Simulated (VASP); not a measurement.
# LiBr (Fm-3m) in VASP: notebook

One crystal, LiBr, is run at these levels: PBE; tasks: single point.

Program: VASP 6.6.1. These are calculated values, not measurements. Logs are shortened: lines on timing, memory, paths and dates and some standing lists are left out, and cuts for length are marked.

## 1. Starting point

The structure is cubic, space group Fm-3m (No. 225). Conventional cell: a = 5.501 Å, b = 5.501 Å, c = 5.501 Å, α = 90.00°, β = 90.00°, γ = 90.00°. Br (site symmetry m-3m) has 6 Li at 2.75 Å as nearest neighbours. Li (site symmetry m-3m) is surrounded by 6 Br at 2.75 Å.

## 2. Single point, PBE

The input, INCAR:

```
  PREC = Accurate
  ENCUT = 450
  EDIFF = 1E-7
  ISMEAR = 0
  SIGMA = 0.02
  LREAL = False
  LASPH = True
  NELM = 100
  ALGO = Normal
  ISIF = 2
  LWAVE = False
  LCHARG = False
  GGA = PE
```

The input, KPOINTS:

```
regular mesh
0
Gamma
  5 5 5
```

The input, POSCAR:

```
LiBr
1.0
    0.0000000000      2.7506500000      2.7506500000
    2.7506500000      0.0000000000      2.7506500000
    2.7506500000      2.7506500000      0.0000000000
Br Li
1 1
Direct
    0.5000000000      0.5000000000      0.5000000000
    0.0000000000      0.0000000000      0.0000000000
```

Potentials or basis: VASP PAW PBE potentials, release 64 (Br_GW, Li_GW).

Run with:

```bash
> cat potpaw_PBE.64/Br_GW/POTCAR potpaw_PBE.64/Li_GW/POTCAR > POTCAR
> mpirun -np 1 vasp_std > vasp.out
```

OUTCAR:

```text
PREC = Accurate
   ENCUT = 450
   EDIFF = 1E-7
   ISMEAR = 0
   LREAL = False
   LASPH = True
   NELM = 100
   ISIF = 2
   GGA = PE

 ion  position               nearest neighbor table
   1  0.500  0.500  0.500-   2 2.75   2 2.75   2 2.75   2 2.75   2 2.75   2 2.75
   2  0.000  0.000  0.000-   1 2.75   1 2.75   1 2.75   1 2.75   1 2.75   1 2.75

  LATTYP: Found a face centered cubic cell.
 ALAT       =     5.5013000000

  Lattice vectors:

 A1 = (   0.0000000000,   2.7506500000,   2.7506500000)
 A2 = (   2.7506500000,   0.0000000000,   2.7506500000)
 A3 = (   2.7506500000,   2.7506500000,   0.0000000000)

Analysis of symmetry for initial positions (statically):
=====================================================================
 Subroutine PRICEL returns:
 Original cell was already a primitive cell.

 Routine SETGRP: Setting up the symmetry group for a
 face centered cubic supercell.

 Subroutine GETGRP returns: Found 48 space group operations
 (whereof 48 operations were pure point group operations)
 out of a pool of 48 trial point group operations.

The static configuration has the point symmetry O_h .

Analysis of symmetry for dynamics (positions and initial velocities):
=====================================================================
 Subroutine PRICEL returns:
 Original cell was already a primitive cell.

 Routine SETGRP: Setting up the symmetry group for a
 face centered cubic supercell.

 Subroutine GETGRP returns: Found 48 space group operations
 (whereof 48 operations were pure point group operations)
 out of a pool of 48 trial point group operations.

The dynamic configuration has the point symmetry O_h .

 Subroutine INISYM returns: Found 48 space group operations
 (whereof 48 operations are pure point group operations),
 and found     1 'primitive' translations

----------------------------------------------------------------------------------------

                                     Primitive cell

  volume of cell :      41.6233

  direct lattice vectors                    reciprocal lattice vectors
     0.000000000  2.750650000  2.750650000    -0.181775217  0.181775217  0.181775217
     2.750650000  0.000000000  2.750650000     0.181775217 -0.181775217  0.181775217
     2.750650000  2.750650000  0.000000000     0.181775217  0.181775217 -0.181775217

  length of vectors
     3.890006535  3.890006535  3.890006535     0.314843911  0.314843911  0.314843911

  position of ions in fractional coordinates (direct lattice)
[... 69 lines left out ...]
   NFREE  =      0    steps in history (QN), initial steepest desc. (CG)
   ISIF   =      2    stress and relaxation
   ISYM   =      2    0-nonsym 1-usesym 2-fastsym
   POTIM  = 0.5000    time-step for ionic-motion
   TEBEG  =    0.0;   TEEND  =   0.0 temperature during run
   PSTRESS=    0.0 pullay stress
   NELECT =       8.0000    total number of electrons
   NUPDOWN=      -1.0000    fix difference up-down
   EMIN   =  10.00;   EMAX   =-10.00  energy-range for DOS
   EFERMI =   0.00;   METHOD = LEGACY
   ISMEAR =     0;   SIGMA  =   0.02  broadening in eV -4-tet -1-fermi 0-gaus
   EFERMI_NEDOS =   21; number of points for ismear=-14 and -15
   IALGO  =     38    algorithm
   IMIX   =      4    mixing-type and parameters
     AMIX     =   0.40;   BMIX     =  1.00
     AMIX_MAG =   1.60;   BMIX_MAG =  1.00
  volume/ion in A,a.u.               =      20.81       140.44
  Fermi-wavevector in a.u.,A,eV,Ry     =   0.944770  1.785357 12.144433  0.892591
  Thomas-Fermi vector in A             =   2.072607
   LORBIT       =      0    0 simple, 1 ext, 2 COOP (PROOUT), +10 PAW based schemes
   GGA     = PE    functional components
   LHFCALC =     F    Hartree Fock is set to
   AEXX    =    0.0000 exact exchange contribution
   IVDW    =     0    specifies the selected vdW correction
   LEPSILON=     F    determine dielectric tensor
   LRPA    =     F    only Hartree local field effects (RPA)
 non-spin polarized calculation
 Gauss-broadening in eV      SIGMA  =   0.02
  energy-cutoff  :      450.00
  volume of cell :       41.62
 maximum number of plane-waves:       914
   NGX = 13   NGY = 13   NGZ = 13

 number of electron       8.0000001 magnetization

 Free energy of the ion-electron system (eV)
  ---------------------------------------------------
  ext. energy  EPLUGINS =         0.00000000
  ---------------------------------------------------
  free energy    TOTEN  =        -6.63373989 eV

  energy without entropy =       -6.63373989  energy(sigma->0) =       -6.63373989

 E-fermi :  -0.5896     XC(G=0):  -8.2856

 val. band max:       -0.7536213744   @ k =   0.0000   0.0000   0.0000
 cond. band min:       4.1612938437   @ k =   0.0000   0.0000   0.0000
 fundamental gap:      4.9149152181
 Fermi energy:        -0.5896221510

 k-point     1 :       0.0000    0.0000    0.0000
  band No.  band energies     occupation
      1     -14.1916      2.00000
      2      -0.7536      2.00000
      3      -0.7536      2.00000
      4      -0.7536      2.00000
      5       4.1613      0.00000
      6       9.7453      0.00000
      7       9.7453      0.00000
      8       9.7453      0.00000
[... 89 lines left out ...]
 k-point    10 :      -0.4000    0.4000    0.2000
  band No.  band energies     occupation
      1     -13.5792      2.00000
      2      -3.1175      2.00000
      3      -2.5090      2.00000
      4      -1.6723      2.00000
      5       6.9082      0.00000
      6       7.5610      0.00000
      7       8.0644      0.00000
      8       9.7740      0.00000

------------------------ aborting loop because EDIFF is reached ----------------------------------------

  FORCE on cell =-STRESS in cart. coord.  units (eV):
  Direction    XX          YY          ZZ          XY          YZ          ZX
  --------------------------------------------------------------------------------------
  -------------------------------------------------------------------------------------
  Total        0.0419224      0.0419224      0.0419224      0.0000000      0.0000000      0.0000000
  in kB        1.6136925      1.6136925      1.6136925      0.0000000      0.0000000      0.0000000
  external PRESSURE =       1.6136925 kB  Pullay stress =       0.0000000 kB

 VOLUME and BASIS-vectors are now :
 -----------------------------------------------------------------------------
  energy-cutoff  :      450.00
  volume of cell :       41.62
      direct lattice vectors                 reciprocal lattice vectors
     0.000000000  2.750650000  2.750650000    -0.181775217  0.181775217  0.181775217
     2.750650000  0.000000000  2.750650000     0.181775217 -0.181775217  0.181775217
     2.750650000  2.750650000  0.000000000     0.181775217  0.181775217 -0.181775217

 POSITION                                       TOTAL-FORCE (eV/Angst)
 -----------------------------------------------------------------------------------
      2.75065      2.75065      2.75065        -0.000000     -0.000000     -0.000000
      0.00000      0.00000      0.00000         0.000000      0.000000      0.000000
 -----------------------------------------------------------------------------------
    total drift:                                0.000000      0.000000      0.000000

  FREE ENERGIE OF THE ION-ELECTRON SYSTEM (eV)
  ---------------------------------------------------
  free  energy   TOTEN  =        -6.6337398913 eV

  energy  without entropy=       -6.6337398913  energy(sigma->0) =       -6.63373989
```

stdout:

```text
POSCAR found type information on POSCAR BrLi
 POSCAR found :  2 types and       2 ions
 scaLAPACK will be used
 LDA part: xc-table for (Slater+PW92), standard interpolation
 POSCAR, INCAR and KPOINTS ok, starting setup
 FFT: planning ... GRIDC
 FFT: planning ... GRID_SOFT
 FFT: planning ... GRID
 WAVECAR not read
 entering main loop
```

It took 3.5 s on 1 thread of AMD EPYC 9R45 (Zen 5), shared host; peak memory 0.12 GiB.

What came out:

```
Free energy            : -6.6337 eV
Pressure               : 0.2 GPa
Band gap on the k mesh : 4.91 eV, direct
```

Levels at points of the mesh, in eV from the valence-band top:
```tsv
k point	band 1	band 2	band 3	band 4	band 5	band 6	band 7	band 8
(0.00, 0.00, 0.00)	-13.44	0.00	0.00	0.00	4.91	10.50	10.50	10.50
```

## 3. Single point, PBE

The input, INCAR:

```
SYSTEM = LiBr
  ALGO = Fast
  EDIFF = 1E-6
  ENCUT = 500
  GGA = PE
  ISIF = 2
  ISMEAR = 0
  LASPH = .TRUE.
  LCHARG = .TRUE.
  LELF = .TRUE.
  LREAL = .FALSE.
  LVHAR = .TRUE.
  LWAVE = .FALSE.
  NELM = 100
  PREC = Accurate
  SIGMA = 0.02
```

The input, KPOINTS:

```
k-points
0
G
  5 5 5
  0 0 0
```

POSCAR is that of step 2.

Potentials or basis: VASP PAW PBE potentials, release 64 (Br_GW, Li_GW).

Run with:

```bash
> cat potpaw_PBE.64/Br_GW/POTCAR potpaw_PBE.64/Li_GW/POTCAR > POTCAR
> mpirun -np 1 vasp_std > vasp.out
```

OUTCAR:

```text
SYSTEM = LiBr
   EDIFF = 1E-6
   ENCUT = 500
   GGA = PE
   ISIF = 2
   ISMEAR = 0
   LASPH = .TRUE.
   LREAL = .FALSE.
   NELM = 100
   PREC = Accurate

 ion  position               nearest neighbor table
   1  0.500  0.500  0.500-   2 2.75   2 2.75   2 2.75   2 2.75   2 2.75   2 2.75
   2  0.000  0.000  0.000-   1 2.75   1 2.75   1 2.75   1 2.75   1 2.75   1 2.75

  LATTYP: Found a face centered cubic cell.
 ALAT       =     5.5013000000

  Lattice vectors:

 A1 = (   0.0000000000,   2.7506500000,   2.7506500000)
 A2 = (   2.7506500000,   0.0000000000,   2.7506500000)
 A3 = (   2.7506500000,   2.7506500000,   0.0000000000)

Analysis of symmetry for initial positions (statically):
=====================================================================
 Subroutine PRICEL returns:
 Original cell was already a primitive cell.

 Routine SETGRP: Setting up the symmetry group for a
 face centered cubic supercell.

 Subroutine GETGRP returns: Found 48 space group operations
 (whereof 48 operations were pure point group operations)
 out of a pool of 48 trial point group operations.

The static configuration has the point symmetry O_h .

[... 151 lines left out ...]
 fundamental gap:      4.9150476448
 Fermi energy:        -0.5892240841

 k-point     1 :       0.0000    0.0000    0.0000
  band No.  band energies     occupation
      1     -14.1910      2.00000
      2      -0.7534      2.00000
      3      -0.7534      2.00000
      4      -0.7534      2.00000
      5       4.1617      0.00000
      6       9.7455      0.00000
      7       9.7455      0.00000
      8       9.7455      0.00000
[... 89 lines left out ...]
 k-point    10 :      -0.4000    0.4000    0.2000
  band No.  band energies     occupation
      1     -13.5785      2.00000
      2      -3.1172      2.00000
      3      -2.5088      2.00000
      4      -1.6720      2.00000
      5       6.9083      0.00000
      6       7.5612      0.00000
      7       8.0648      0.00000
      8       9.7742      0.00000

------------------------ aborting loop because EDIFF is reached ----------------------------------------

  FORCE on cell =-STRESS in cart. coord.  units (eV):
  Direction    XX          YY          ZZ          XY          YZ          ZX
  --------------------------------------------------------------------------------------
  -------------------------------------------------------------------------------------
  Total        0.0434636      0.0434636      0.0434636      0.0000000      0.0000000     -0.0000000
  in kB        1.6730180      1.6730180      1.6730180      0.0000000      0.0000000     -0.0000000
  external PRESSURE =       1.6730180 kB  Pullay stress =       0.0000000 kB

 VOLUME and BASIS-vectors are now :
 -----------------------------------------------------------------------------
  energy-cutoff  :      500.00
  volume of cell :       41.62
      direct lattice vectors                 reciprocal lattice vectors
     0.000000000  2.750650000  2.750650000    -0.181775217  0.181775217  0.181775217
     2.750650000  0.000000000  2.750650000     0.181775217 -0.181775217  0.181775217
     2.750650000  2.750650000  0.000000000     0.181775217  0.181775217 -0.181775217

 POSITION                                       TOTAL-FORCE (eV/Angst)
 -----------------------------------------------------------------------------------
      2.75065      2.75065      2.75065        -0.000000      0.000000     -0.000000
      0.00000      0.00000      0.00000         0.000000     -0.000000      0.000000
 -----------------------------------------------------------------------------------
    total drift:                                0.000000      0.000000      0.000000

  FREE ENERGIE OF THE ION-ELECTRON SYSTEM (eV)
  ---------------------------------------------------
  free  energy   TOTEN  =        -6.6338684410 eV

  energy  without entropy=       -6.6338684410  energy(sigma->0) =       -6.63386844
```

OSZICAR:

```text
N       E                     dE             d eps       ncg     rms          rms(c)
DAV:   1     0.314500579972E+02    0.31450E+02   -0.39350E+03   160   0.828E+02
DAV:   2    -0.549574927166E+01   -0.36946E+02   -0.36117E+02   232   0.109E+02
DAV:   3    -0.664913518243E+01   -0.11534E+01   -0.11534E+01   184   0.286E+01
DAV:   4    -0.665741209555E+01   -0.82769E-02   -0.82769E-02   256   0.259E+00
DAV:   5    -0.665741553723E+01   -0.34417E-05   -0.34417E-05   184   0.611E-02    0.106E+00
RMM:   6    -0.662741774683E+01    0.29998E-01   -0.46641E-02   160   0.139E+00    0.567E-01
RMM:   7    -0.663151861249E+01   -0.41009E-02   -0.42095E-02   165   0.142E+00    0.212E-01
RMM:   8    -0.663387977163E+01   -0.23612E-02   -0.21317E-03   161   0.477E-01    0.331E-02
RMM:   9    -0.663385816370E+01    0.21608E-04   -0.34732E-04   187   0.167E-01    0.670E-03
RMM:  10    -0.663386469937E+01   -0.65357E-05   -0.54187E-05   193   0.818E-02    0.333E-03
RMM:  11    -0.663386796479E+01   -0.32654E-05   -0.17320E-05   199   0.443E-02    0.155E-03
RMM:  12    -0.663386844099E+01   -0.47620E-06   -0.37765E-06   165   0.210E-02
   1 F= -.66338684E+01 E0= -.66338684E+01  d E =-.152237E-32
```

It took 5.1 s on 1 thread of Intel Xeon Platinum 8559C (Emerald Rapids), shared host; peak memory 0.14 GiB.

Results:

| Item | Value |
| --- | --- |
| Free energy | -6.6339 eV |
| Pressure | 0.2 GPa |
| Band gap on the k mesh | 4.92 eV, direct |

As with any semilocal functional, this PBE gap is likely too small.

## 4. Single point, PBE

The input, INCAR:

```
SYSTEM = LiBr
  ALGO = Normal
  EDIFF = 1E-6
  ENCUT = 450
  GGA = PE
  ISIF = 2
  ISMEAR = 0
  LASPH = .TRUE.
  LCHARG = .FALSE.
  LREAL = .FALSE.
  LWAVE = .FALSE.
  NELM = 60
  PREC = Accurate
  SIGMA = 0.02
```

KPOINTS is that of step 3.

POSCAR is that of step 3.

Run with:

```bash
> cat potpaw_PBE.64/Br_GW/POTCAR potpaw_PBE.64/Li_GW/POTCAR > POTCAR
> mpirun -np 1 vasp_std > vasp.out
```

Run time: 4.3 s. Hardware: 1 thread of Intel Xeon Platinum 8559C (Emerald Rapids), shared host; peak memory 0.14 GiB.

It converged, with:

```yaml
Free_energy: -6.6337 eV
Pressure: 0.2 GPa
Band_gap_on_the_k_mesh: 4.92 eV, direct
```

Levels at points of the mesh, in eV from the valence-band top:
| k point | band 1 | band 2 | band 3 | band 4 | band 5 | band 6 | band 7 | band 8 |
| --- | --- | --- | --- | --- | --- | --- | --- | --- |
| (0.00, 0.00, 0.00) | -13.44 | 0.00 | 0.00 | 0.00 | 4.92 | 10.50 | 10.50 | 10.50 |

Expect the measured gap to be larger: semilocal functionals such as PBE lack the derivative discontinuity.

## 5. Single point, PBE

The input, INCAR:

```
SYSTEM = LiBr
  ALGO = Normal
  EDIFF = 1E-7
  ENCUT = 500
  GGA = PE
  ISIF = 2
  ISMEAR = 0
  LASPH = .TRUE.
  LCHARG = .FALSE.
  LREAL = .FALSE.
  LWAVE = .FALSE.
  NELM = 100
  PREC = Accurate
  SIGMA = 0.05
```

The input, KPOINTS:

```
k-points
0
G
  8 8 8
  0 0 0
```

The input, POSCAR:

```
LiBr
3.89
    0.000000000000      0.707107969152      0.707107969152
    0.707107969152      0.000000000000      0.707107969152
    0.707107969152      0.707107969152      0.000000000000
Br Li
1 1
Direct
    0.5000000000      0.5000000000      0.5000000000
    0.0000000000      0.0000000000      0.0000000000
```

Potentials or basis: VASP PAW PBE potentials, release 64 (Br, Li).

Run with:

```bash
> cat potpaw_PBE.64/Br/POTCAR potpaw_PBE.64/Li/POTCAR > POTCAR
> mpirun -np 1 vasp_std > vasp.out
```

It took 5.2 s on 1 thread of AMD EPYC 9R45 (Zen 5), shared host; peak memory 0.12 GiB.

The run converged. Its results:

```yaml
Free_energy: -6.6335 eV
Pressure: 0.2 GPa
Band_gap_on_the_k_mesh: 4.94 eV, direct
```

Levels at points of the mesh, in eV from the valence-band top:
```
           k point  band 2  band 3  band 4  band 5  band 6  band 7
(0.00, 0.00, 0.00)    0.00    0.00    0.00    4.94   10.50   10.50
(0.50, 0.00, 0.00)   -2.88   -0.26   -0.26    5.63    8.11    8.11
(0.50, 0.50, 0.00)   -2.87   -1.13   -1.13    6.24    7.11   11.63
```

## 6. Single point, PBE

The input, run.py:

```python
from ase.calculators.vasp import Vasp
from ase.dft.bandgap import bandgap
from ase.io import read

atoms = read('LiBr.xyz')
calc = Vasp(
    directory='calc',
    xc='pbe',
    pp='PBE',
    setups='minimal',
    prec='Accurate',
    encut=500,
    ediff=1e-06,
    ismear=0,
    sigma=0.05,
    lreal=False,
    lasph=True,
    nelm=60,
    algo='Fast',
    isif=2,
    lwave=False,
    lcharg=False,
    kpts=[8, 8, 8],
    gamma=True,
    nbands=11,
)
atoms.calc = calc

print('energy (eV):', atoms.get_potential_energy())
print('free energy (eV):', atoms.get_potential_energy(force_consistent=True))
print('forces (eV/A):')
print(atoms.get_forces())
print('stress (eV/A^3, Voigt):', atoms.get_stress())
print('Fermi level (eV):', calc.get_fermi_level())
gap, top, bottom = bandgap(calc)
print('band gap (eV):', gap, 'from (spin, k, band)', top, 'to', bottom)
```

The input, LiBr.xyz:

```xyz
2
Lattice="0.0000000000 2.7506500000 2.7506500000 2.7506500000 0.0000000000 2.7506500000 2.7506500000 2.7506500000 0.0000000000" Properties=species:S:1:pos:R:3 pbc="T T T"
Br     2.7506500000      2.7506500000      2.7506500000
Li     0.0000000000      0.0000000000      0.0000000000
```

Potentials or basis: VASP PAW PBE potentials, release 64 (Br, Li).

Run with:

```bash
> python run.py
```

It took 7.8 s on 1 thread of AMD EPYC 9R45 (Zen 5), shared host; peak memory 0.12 GiB.

Results (log left out):

| Quantity | Value |
| --- | --- |
| Free energy | -6.6335 eV |
| Pressure | 0.2 GPa |
| Band gap on the k mesh | 4.94 eV, direct |

Levels at points of the mesh, in eV from the valence-band top:
| k point | band 1 | band 2 | band 3 | band 4 | band 5 | band 6 | band 7 | band 8 | band 9 |
| --- | --- | --- | --- | --- | --- | --- | --- | --- | --- |
| (0.00, 0.00, 0.00) | -13.43 | 0.00 | 0.00 | 0.00 | 4.94 | 10.50 | 10.50 | 10.50 | 12.25 |
| (0.50, 0.00, 0.00) | -12.96 | -2.88 | -0.26 | -0.26 | 5.63 | 8.11 | 8.11 | 11.75 | 14.04 |
| (0.50, 0.50, 0.00) | -12.77 | -2.87 | -1.13 | -1.13 | 6.24 | 7.11 | 11.63 | 12.45 | 12.45 |

## 7. For comparison

An earlier run on the cell as given: functional PBE; potentials or basis VASP PAW PBE potentials, release 64 (Br, Li_sv); cutoff 520 eV; k mesh 8 × 8 × 8; occupations fermi-dirac, width 0.05 eV; no spin polarisation.

* Band gap on the k mesh: 4.95 eV, direct

## 8. Overview

| potentials or basis | k mesh | cutoff (eV) | smearing | gap on the mesh (eV) | pressure (GPa) |
| --- | --- | --- | --- | --- | --- |
| VASP PAW PBE potentials, release 64 (Br_GW, Li_GW) | 5 × 5 × 5 | 450 | gaussian 0.02 eV | 4.92 | 0.2 |
| VASP PAW PBE potentials, release 64 (Br_GW, Li_GW) | 5 × 5 × 5 | 500 | gaussian 0.02 eV | 4.92 | 0.2 |
| VASP PAW PBE potentials, release 64 (Br, Li) | 8 × 8 × 8 | 500 | gaussian 0.05 eV | 4.94 | 0.2 |
| VASP PAW PBE potentials, release 64 (Br, Li_sv) | 8 × 8 × 8 | 520 | fermi-dirac 0.05 eV | 4.95 | - |

Alike in all rows: task single point; level PBE; no spin polarisation; cell as given.

Caveats: the cutoff is under 1.25 times the usual one of these potentials, so pressure, stress and relaxed cells hold a basis-set (Pulay) error (some runs).

Total energies depend on the potentials used, so only differences within one code and one set of settings carry meaning.
